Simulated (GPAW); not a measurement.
# Al2Cu (Khatyrkite) (I4/mcm) in GPAW: further runs

The runs below take Al2Cu (Khatyrkite) through relaxation of cell and atoms, with PBEsol+D3(BJ), PBEsol+D3(BJ)+ATM.

Program: GPAW 26.7.0. These are calculated values, not measurements. Logs are shortened: lines on timing, memory, paths and dates and some standing lists are left out, and cuts for length are marked. The log counts tension as positive stress, the text compression.

## Step 1: Starting point

It takes space group I4/mcm (No. 140, tetragonal). Conventional cell: a = 6.067 Å, b = 6.067 Å, c = 4.877 Å, α = 90.00°, β = 90.00°, γ = 90.00°. Cu (site symmetry 422) is surrounded by 2 Cu at 2.44 Å and 8 Al at 2.59 Å. Al (site symmetry m2m) has 4 Cu at 2.59 Å and 3 Al at 2.71 to 2.90 Å as nearest neighbours.

## Step 2: Relaxation of cell and atoms, PBEsol+D3(BJ)

Contents of run.py:

```python
from ase import Atoms
from ase.calculators.mixing import SumCalculator
from ase.filters import FrechetCellFilter
from ase.io import write
from ase.optimize import BFGS
from dftd3.ase import DFTD3
from gpaw import GPAW, PW, setup_paths

setup_paths.insert(0, '.')

atoms = Atoms(['Cu', 'Cu', 'Al', 'Al', 'Al', 'Al'],
              cell=[[-3.0335, 3.0335, 2.4385],
                    [3.0335, -3.0335, 2.4385],
                    [3.0335, 3.0335, -2.4385]],
              scaled_positions=[[0.25, 0.25, 0.0],
                                [0.75, 0.75, 0.0],
                                [0.3419, 0.1581, 0.5],
                                [0.8419, 0.3419, 0.1838],
                                [0.6581, 0.8419, 0.5],
                                [0.1581, 0.6581, 0.8162]],
              pbc=True)

calc = GPAW(mode=PW(600),
            xc='PBEsol',
            kpts={'size': (5, 5, 5), 'gamma': True},
            occupations={'name': 'fermi-dirac', 'width': 0.05},
            nbands=35,
            convergence={'density': 1e-05, 'forces': 0.0001},
            maxiter=150,
            txt='gpaw.txt')
atoms.calc = SumCalculator([calc, DFTD3(method='pbesol', damping='d3bj')])
opt = BFGS(FrechetCellFilter(atoms), trajectory='relax.traj', logfile='-')
done = opt.run(fmax=0.02, steps=60)
calc.write('gs.gpw')
write('result.traj', atoms)
print('Converged:', done)
print('Cell:', atoms.cell.cellpar().round(4))
print('Volume:', round(atoms.get_volume(), 4))
print(atoms.get_scaled_positions().round(5))
```

Potentials or basis: PAW data sets generated in the run's folder for this functional, pw.

Command:

```bash
$ gpaw-setup -f PBEsol Al Cu
$ OMP_NUM_THREADS=1 python run.py
```

gpaw.txt:

```text
__  _  _
 | _ |_)|_||  |
 |__||  | ||/\| - 26.7.0

Input parameters:
  mode=PW(ecut=600.0),
  convergence={'density': 1e-05, 'forces': 0.0001},
  kpts=MonkhorstPack(size=(5, 5, 5), gamma=True),
  maxiter=150,
  nbands=35,
  occupations=Occupations(name='fermi-dirac', width=0.05),
  xc=XC(name='PBEsol')

Diagonalizing LCAO Hamiltonian
Converting LCAO to pw mode

         ACu
               Al

          Cu Al
                    Al

Atoms  # Å, Bohr magnetons
|   | symbol |         x |        y |         z |    initial magnetic moments |
|---|--------|-----------|----------|-----------|-----------------------------|
| 0 |     Cu |  0.000000 | 0.000000 |  1.219250 | ( 0.0000,  0.0000,  0.0000) |
| 1 |     Cu |  0.000000 | 0.000000 |  3.657750 | ( 0.0000,  0.0000,  0.0000) |
| 2 |     Al |  0.959193 | 2.074307 |  0.000000 | ( 0.0000,  0.0000,  0.0000) |
| 3 |     Al | -0.959193 | 2.074307 |  2.438500 | ( 0.0000,  0.0000,  0.0000) |
| 4 |     Al |  2.074307 | 0.959193 |  2.438500 | ( 0.0000,  0.0000,  0.0000) |
| 5 |     Al |  3.992693 | 0.959193 | -0.000000 | ( 0.0000,  0.0000,  0.0000) |

Unit cell  # Å
| periodic |         x |         y |         z |  lengths |     angles |
|----------|-----------|-----------|-----------|----------|------------|
|      yes | -3.033500 |  3.033500 |  2.438500 | 4.934625 | 104.134279 |
|      yes |  3.033500 | -3.033500 |  2.438500 | 4.934625 | 104.134279 |
|      yes |  3.033500 |  3.033500 | -2.438500 | 4.934625 | 120.771101 |

Number of symmetries: 8
Symmetry operations  # r_c * U_cc + t_c -> r_c
|   | kind |            matrix            |
|---|------|------------------------------|
| 0 |  C4  |  1, 1, 1,  0, 0,-1, -1, 0, 0 |
| 1 |  E   |  1, 0, 0,  0, 1, 0,  0, 0, 1 |
| 2 |  C2  |  0, 1, 0,  1, 0, 0, -1,-1,-1 |
| 3 |  S4  |  0, 0, 1, -1,-1,-1,  0, 1, 0 |
| 4 |  C4  |  0, 0,-1,  1, 1, 1,  0,-1, 0 |
| 5 |  σ   |  0,-1, 0, -1, 0, 0,  1, 1, 1 |
| 6 |  i   | -1, 0, 0,  0,-1, 0,  0, 0,-1 |
| 7 |  S4  | -1,-1,-1,  0, 0, 1,  1, 0, 0 |

BZ-sampling:
  Number of BZ points: 125
  Number of IBZ points: 21
[... 165 lines left out ...]
Fermi level: 7.236
Eigenvalues  # (at kpt = [0.000, 0.000, 0.000])
| band index |      eig [eV] | occ [0-2] |
|------------|---------------|-----------|
|          0 |        -3.385 |     2.000 |
|        ... |               |           |
|         11 |         4.419 |     2.000 |
|         12 |         4.419 |     2.000 |
|         13 |         5.336 |     2.000 |
|         14 |         6.000 |     2.000 |
|         15 |         6.177 |     2.000 |
|         16 |         6.177 |     2.000 |
[... 8 lines left out ...]
|         25 |        13.143 |     0.000 |
|         26 |        13.513 |     0.000 |
|        ... |               |           |
|         34 |        22.794 |     0.000 |

No gap
No difference between direct/indirect transitions

Stress tensor  # eV/Ang^3
|        x |         y |         z |
|----------|-----------|-----------|
| 0.010849 |  0.000000 |  0.000000 |
| 0.000000 |  0.010849 | -0.000000 |
| 0.000000 | -0.000000 |  0.036485 |

Forces  # eV/Ang
|        x |        y |        z |
|----------|----------|----------|
| -0.00000 |  0.00000 | -0.00000 |  # Cu   0
|  0.00000 |  0.00000 |  0.00000 |  # Cu   1
|  0.07009 | -0.07009 |  0.00000 |  # Al   2
| -0.07009 | -0.07009 | -0.00000 |  # Al   3
| -0.07009 |  0.07009 |  0.00000 |  # Al   4
|  0.07009 |  0.07009 |  0.00000 |  # Al   5

Interpolating wave functions to new cell

         ACu
               Al

          Cu Al
                    Al

Atoms  # Å, Bohr magnetons
|   | symbol |         x |        y |         z |    initial magnetic moments |
|---|--------|-----------|----------|-----------|-----------------------------|
| 0 |     Cu |  0.000000 | 0.000000 |  1.216581 | ( 0.0000,  0.0000,  0.0000) |
| 1 |     Cu |  0.000000 | 0.000000 |  3.649744 | ( 0.0000,  0.0000,  0.0000) |
| 2 |     Al |  0.958965 | 2.070646 | -0.000000 | ( 0.0000,  0.0000,  0.0000) |
| 3 |     Al | -0.958965 | 2.070646 |  2.433162 | ( 0.0000,  0.0000,  0.0000) |
| 4 |     Al |  2.070646 | 0.958965 |  2.433162 | ( 0.0000,  0.0000,  0.0000) |
| 5 |     Al |  3.988576 | 0.958965 | -0.000000 | ( 0.0000,  0.0000,  0.0000) |

Unit cell  # Å
| periodic |         x |         y |         z |  lengths |     angles |
|----------|-----------|-----------|-----------|----------|------------|
|      yes | -3.029611 |  3.029611 |  2.433162 | 4.927206 | 104.114477 |
|      yes |  3.029611 | -3.029611 |  2.433162 | 4.927206 | 104.114477 |
|      yes |  3.029611 |  3.029611 | -2.433162 | 4.927206 | 120.815811 |

Number of symmetries: 8
Symmetry operations  # r_c * U_cc + t_c -> r_c
|   | kind |            matrix            |
|---|------|------------------------------|
| 0 |  C4  |  1, 1, 1,  0, 0,-1, -1, 0, 0 |
| 1 |  E   |  1, 0, 0,  0, 1, 0,  0, 0, 1 |
| 2 |  C2  |  0, 1, 0,  1, 0, 0, -1,-1,-1 |
| 3 |  S4  |  0, 0, 1, -1,-1,-1,  0, 1, 0 |
| 4 |  C4  |  0, 0,-1,  1, 1, 1,  0,-1, 0 |
| 5 |  σ   |  0,-1, 0, -1, 0, 0,  1, 1, 1 |
| 6 |  i   | -1, 0, 0,  0,-1, 0,  0, 0,-1 |
| 7 |  S4  | -1,-1,-1,  0, 0, 1,  1, 0, 0 |

BZ-sampling:
  Number of BZ points: 125
  Number of IBZ points: 21
[... 122 lines left out ...]
convergence criteria:
- Maximum integral of absolute [dens]ity change: 1e-05 electrons / valence electron
- Maximum change in the atomic [forces] across last 2 cycles: 0.0001 eV/Ang OR
Maximum error relative to the maximum force is below inf
- Maximum [total energy] change in last 3 cyles: 0.0005 eV / valence electron
- Maximum integral of absolute [eigenst]ate change: 4e-08 eV^2 / valence electron
maximum number of iterations: 150

SCF iterations
|iter     | |      energy | eigst |  dens |force |
|---------|-|-------------|-------|-------|------|
|iter:   1| |  -25.749006 | -3.29 |       |      |
|iter:   2| |  -25.748277 | -5.14 | -2.47 |      |
|iter:   3| |  -25.747452c| -4.63 | -2.56 |      |
|iter:   4| |  -25.747363c| -5.79 | -2.96 |      |
|iter:   5| |  -25.747336c| -5.88 | -3.18 |      |
|iter:   6| |  -25.747341c| -6.35 | -3.63 |      |
|iter:   7| |  -25.747341c| -7.77c| -4.58 |      |
|iter:   8| |  -25.747341c| -8.38c| -4.79 |      |
|iter:   9| |  -25.747341c| -8.80c| -5.60c|      |
|iter:  10| |  -25.747341c|-10.07c| -6.22c|-5.15c|

Converged in 10 steps
Energy contributions relative to reference atoms: (reference = -116329.471888)

Energy contributions:
  Kinetic:         -24.235354
  Coulomb:          24.228390
  Zero:              0.139217
  External:          0.000000
  Xc:              -25.866482
  Entropy:          -0.026225
  Spinorbit:         0.000000
  ----------------------------
  Free energy:     -25.760454
  Extrapolated:    -25.747341

dipole moment: (-13.414695, -13.414695, 10.773698)  # |e|*Ang

Fermi level: 7.288
Eigenvalues  # (at kpt = [0.000, 0.000, 0.000])
| band index |      eig [eV] | occ [0-2] |
|------------|---------------|-----------|
|          0 |        -3.369 |     2.000 |
|        ... |               |           |
|         11 |         4.452 |     2.000 |
|         12 |         4.452 |     2.000 |
|         13 |         5.380 |     2.000 |
|         14 |         6.044 |     2.000 |
|         15 |         6.218 |     2.000 |
|         16 |         6.218 |     2.000 |
[... 8 lines left out ...]
|         25 |        13.207 |     0.000 |
|         26 |        13.580 |     0.000 |
|        ... |               |           |
|         34 |        20.951 |     0.000 |
[... 677 lines left out ...]
xc functional:
  name: PBEsol with 2 nearest neighbor stencil

convergence criteria:
- Maximum integral of absolute [dens]ity change: 1e-05 electrons / valence electron
- Maximum change in the atomic [forces] across last 2 cycles: 0.0001 eV/Ang OR
Maximum error relative to the maximum force is below inf
- Maximum [total energy] change in last 3 cyles: 0.0005 eV / valence electron
- Maximum integral of absolute [eigenst]ate change: 4e-08 eV^2 / valence electron
maximum number of iterations: 150

SCF iterations
|iter     | |      energy | eigst |  dens |force |
|---------|-|-------------|-------|-------|------|
|iter:   1| |  -25.741171 | -3.88 |       |      |
|iter:   2| |  -25.741118 | -6.69 | -2.98 |      |
|iter:   3| |  -25.741015c| -6.43 | -3.05 |      |
|iter:   4| |  -25.741024c| -6.78 | -3.53 |      |
|iter:   5| |  -25.741023c| -7.95c| -3.99 |      |
|iter:   6| |  -25.741024c| -8.20c| -4.20 |      |
|iter:   7| |  -25.741024c| -8.15c| -4.89 |      |
|iter:   8| |  -25.741023c| -9.12c| -5.30c|      |
|iter:   9| |  -25.741023c|-10.33c| -6.18c|-5.46c|

Converged in 9 steps
Energy contributions relative to reference atoms: (reference = -116329.471888)

Energy contributions:
  Kinetic:         -10.969318
  Coulomb:          14.217689
  Zero:              0.145300
  External:          0.000000
  Xc:              -29.125696
  Entropy:          -0.017996
  Spinorbit:         0.000000
  ----------------------------
  Free energy:     -25.750021
  Extrapolated:    -25.741023

dipole moment: (-13.238136, -13.238136, 10.491674)  # |e|*Ang

Fermi level: 8.014
Eigenvalues  # (at kpt = [0.000, 0.000, 0.000])
| band index |      eig [eV] | occ [0-2] |
|------------|---------------|-----------|
|          0 |        -3.147 |     2.000 |
|        ... |               |           |
|         10 |         4.731 |     2.000 |
|         11 |         4.895 |     2.000 |
|         12 |         4.895 |     2.000 |
|         13 |         5.958 |     2.000 |
|         14 |         6.668 |     2.000 |
|         15 |         6.799 |     2.000 |
[... 8 lines left out ...]
|         24 |        13.396 |     0.000 |
|         25 |        14.055 |     0.000 |
|        ... |               |           |
|         34 |        22.384 |     0.000 |
[... 1229 lines left out ...]
No gap
No difference between direct/indirect transitions

Stress tensor  # eV/Ang^3
|         x |         y |         z |
|-----------|-----------|-----------|
| -0.029298 | -0.000000 | -0.000000 |
| -0.000000 | -0.029298 |  0.000000 |
| -0.000000 |  0.000000 | -0.029469 |

Forces  # eV/Ang
|        x |        y |        z |
|----------|----------|----------|
| -0.00000 | -0.00000 | -0.00000 |  # Cu   0
|  0.00000 |  0.00000 |  0.00000 |  # Cu   1
| -0.00081 |  0.00081 |  0.00000 |  # Al   2
|  0.00081 |  0.00081 | -0.00000 |  # Al   3
|  0.00081 | -0.00081 | -0.00000 |  # Al   4
| -0.00081 | -0.00081 |  0.00000 |  # Al   5

# Writing to gs.gpw (mode='')
```

Run time: 5.8 min. Hardware: 1 thread of Arm Neoverse V2, shared host; peak memory 0.32 GiB.

What came out:

| Item | Value |
| --- | --- |
| Free energy | -28.1281 eV |
| Relaxed volume | 13.95 Å³/atom |
| Relaxed cell | a = 4.832 Å, b = 4.832 Å, c = 4.832 Å, α = 103.62°, β = 103.62°, γ = 121.95° |
| Space group after relaxing (to 0.05 Å) | I4/mcm (No. 140) |
| Energy gained by relaxing | 28.0 meV/atom |
| Ionic steps | 10 |
| Pressure after relaxing | 0.1 GPa |
| Band gap on the k mesh | none (metal or under the smearing width) |
| Dispersion energy per atom | -0.396 eV |

The path:
| step | energy change (eV) | largest force (eV/Å) | pressure (GPa) | volume (Å³) |
| --- | --- | --- | --- | --- |
| 1 | 0.0000 | 0.0993 | -7.13 | 89.76 |
| 2 | -0.0204 | 0.0866 | -6.72 | 89.33 |
| 3 | -0.1581 | 0.1510 | 0.93 | 83.16 |
| 4 | -0.1609 | 0.1041 | -0.11 | 83.85 |
| 5 | -0.1619 | 0.0885 | -0.14 | 83.86 |
| 6 | -0.1663 | 0.0264 | 0.11 | 83.64 |
| 7 | -0.1665 | 0.0252 | 0.18 | 83.59 |
| 8 | -0.1674 | 0.0137 | 0.33 | 83.50 |
| 9 | -0.1679 | 0.0052 | 0.27 | 83.55 |
| 10 | -0.1682 | 0.0005 | 0.08 | 83.69 |

Final structure:
```yaml
crystal:
  lattice:
    - [-2.98738, 2.98738, 2.34428]
    - [2.98738, -2.98738, 2.34428]
    - [2.98738, 2.98738, -2.34428]
  atoms:
    - { symbol: Cu, position: [0.25000, 0.25000, 0.00000] }
    - { symbol: Cu, position: [0.75000, 0.75000, 0.00000] }
    - { symbol: Al, position: [0.34171, 0.15829, 0.50000] }
    - { symbol: Al, position: [0.84171, 0.34171, 0.18343] }
    - { symbol: Al, position: [0.65829, 0.84171, 0.50000] }
    - { symbol: Al, position: [0.15829, 0.65829, 0.81657] }
```

Levels at points of the mesh, in eV from the Fermi level:
```
           k point  band 14  band 15  band 16  band 17  band 18  band 19  band 20  band 21
(0.00, 0.00, 0.00)    -2.21    -1.29    -1.19    -1.19    -0.90    -0.02     0.00     1.81
```

Caveat: with this Cu data set, volumes or pressures lay over 1.5 % or 2 GPa off other programs in two to four cells of ten; the real-space grid changes only in steps as the cell moves; pairwise dispersion overbinds metals, which lowers pressure and volume.

## Step 3: Relaxation of cell and atoms, PBEsol+D3(BJ)+ATM

Edit run.py of step 2 so:

```diff
@@ -30,3 +30,3 @@
             txt='gpaw.txt')
-atoms.calc = SumCalculator([calc, DFTD3(method='pbesol', damping='d3bj')])
+atoms.calc = SumCalculator([calc, DFTD3(damping='d3bj', params_tweaks=dict(method='pbesol', atm=True))])
 opt = BFGS(FrechetCellFilter(atoms), trajectory='relax.traj', logfile='-')
```

Potentials or basis: PAW data sets generated in the run's folder for this functional, pw.

Command:

```bash
$ gpaw-setup -f PBEsol Al Cu
$ OMP_NUM_THREADS=1 python run.py
```

It took 5.9 min on 1 thread of Arm Neoverse V2, shared host; peak memory 0.33 GiB.

Results (log left out):

```yaml
Free_energy: -27.9218 eV
Relaxed_volume: 14.02 Å³/atom
Relaxed_cell: a = 4.840 Å, b = 4.840 Å, c = 4.840 Å, α = 103.62°, β = 103.62°, γ = 121.95°
Space_group_after_relaxing_to_0.05_Å: I4/mcm (No. 140)
Energy_gained_by_relaxing: 23.8 meV/atom
Ionic_steps: 10
Pressure_after_relaxing: 0.2 GPa
Band_gap_on_the_k_mesh: none (metal or under the smearing width)
Dispersion_energy_per_atom: -0.360 eV
```

Forces on the atoms (eV/Å):
```
Cu   0.000  0.000  0.000
Cu   0.000  0.000  0.000
Al   0.002 -0.002  0.000
Al  -0.002 -0.002  0.000
Al  -0.002  0.002  0.000
Al   0.002  0.002  0.000
```

Step by step:
| step | energy change (eV) | largest force (eV/Å) | pressure (GPa) | volume (Å³) |
| --- | --- | --- | --- | --- |
| 1 | 0.0000 | 0.0995 | -6.50 | 89.76 |
| 2 | -0.0173 | 0.0869 | -6.11 | 89.37 |
| 3 | -0.1334 | 0.1431 | 0.86 | 83.74 |
| 4 | -0.1358 | 0.0991 | -0.07 | 84.37 |
| 5 | -0.1368 | 0.0833 | -0.12 | 84.40 |
| 6 | -0.1411 | 0.0259 | 0.04 | 84.24 |
| 7 | -0.1415 | 0.0270 | 0.17 | 84.15 |
| 8 | -0.1420 | 0.0217 | 0.31 | 84.05 |
| 9 | -0.1425 | 0.0134 | 0.33 | 84.04 |
| 10 | -0.1430 | 0.0028 | 0.20 | 84.15 |

Final structure:
```xyz
6
Lattice="-2.9928 2.9928 2.3487 2.9928 -2.9928 2.3487 2.9928 2.9928 -2.3487" Properties=species:S:1:pos:R:3 pbc="T T T"
Cu    0.0000    0.0000    1.1743
Cu    0.0000    0.0000    3.5230
Al    0.9476    2.0452    0.0000
Al   -0.9476    2.0452    2.3487
Al    2.0452    0.9476    2.3487
Al    3.9403    0.9476    0.0000
```

Levels at points of the mesh, in eV from the Fermi level:
```tsv
k point	band 14	band 15	band 16	band 17	band 18	band 19	band 20	band 21
(0.00, 0.00, 0.00)	-2.20	-1.28	-1.18	-1.18	-0.89	-0.04	0.01	1.79
```

Caveat: with this Cu data set, volumes or pressures lay over 1.5 % or 2 GPa off other programs in two to four cells of ten; the real-space grid changes only in steps as the cell moves; pairwise dispersion overbinds metals, which lowers pressure and volume.
